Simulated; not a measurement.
# Tuning gaps by epitaxial strain

Plane-wave DFT, PBE, scalar-relativistic PAW potentials, cutoff 420 eV, no spin-orbit coupling; no spin polarisation. Equal strain along a and b of the conventional cell, c and the atoms relaxed; gaps sought over the whole zone.

| crystal | strain: gap (eV) |
| --- | --- |
| AlP (F-43m) | -3.0 %: 1.367; -2.0 %: 1.458; -1.0 %: 1.547; +0.0 %: 1.632; +1.0 %: 1.526; +2.0 %: 1.426; +3.0 %: 1.331 |
| SiC (F-43m) | -3.0 %: 1.067; -2.0 %: 1.172; -1.0 %: 1.273; +0.0 %: 1.373; +1.0 %: 1.214; +2.0 %: 1.063; +3.0 %: 0.920 |
| MgSe (Fm-3m) | -6.0 %: 1.589; -4.0 %: 1.614; -2.0 %: 1.679; +0.0 %: 1.772; +2.0 %: 1.598; +4.0 %: 1.461; +6.0 %: 1.358 |
| ZnS (P6_3mc) | -3.0 %: 2.071; -2.0 %: 2.092; -1.0 %: 2.093; +0.0 %: 2.081; +1.0 %: 2.052; +2.0 %: 1.961; +3.0 %: 1.867 |

Task: What are the slopes on either side of zero strain, and why can they differ?

Result: AlP (F-43m) +85 and -106; SiC (F-43m) +100 and -159; MgSe (Fm-3m) +47 and -87; ZnS (P6_3mc) -12 and -29 meV per % (over the first step on the compressive side, then on the tensile side; a positive slope means the gap grows as the plane is stretched). The slope drops from the first side to the second in AlP (F-43m), SiC (F-43m), MgSe (Fm-3m), ZnS (P6_3mc). The gap is the smallest distance between any valence top and conduction valley, so its slope drops where another pair takes over. In AlP (F-43m), SiC (F-43m), MgSe (Fm-3m) the shear part of the strain lowers the cubic symmetry and splits a degenerate band edge or a set of equal valleys, and whichever member moves into the gap sets it on each side of zero. In ZnS (P6_3mc) the strain keeps the symmetry, so nothing splits at zero; most likely two bands or valleys cross within a step of it. Relaxations kept the strained cell's symmetry, so distortions at large strain weren't sought, and coherent films seldom hold more than 2 to 3 %. Splitting by shear is how strain cuts scattering and transport mass in Si and Ge channels; masses under strain weren't computed. The slope of one pair of band edges is as a rule more reliable than the Kohn–Sham gap, while the strain at which pairs cross shifts with the functional.

Cost: about 9.5 core-minutes for the runs cited, on Intel Xeon Platinum 8559C (Emerald Rapids), AMD EPYC 9R45 (Zen 5), Arm Neoverse N1 (shared hosts).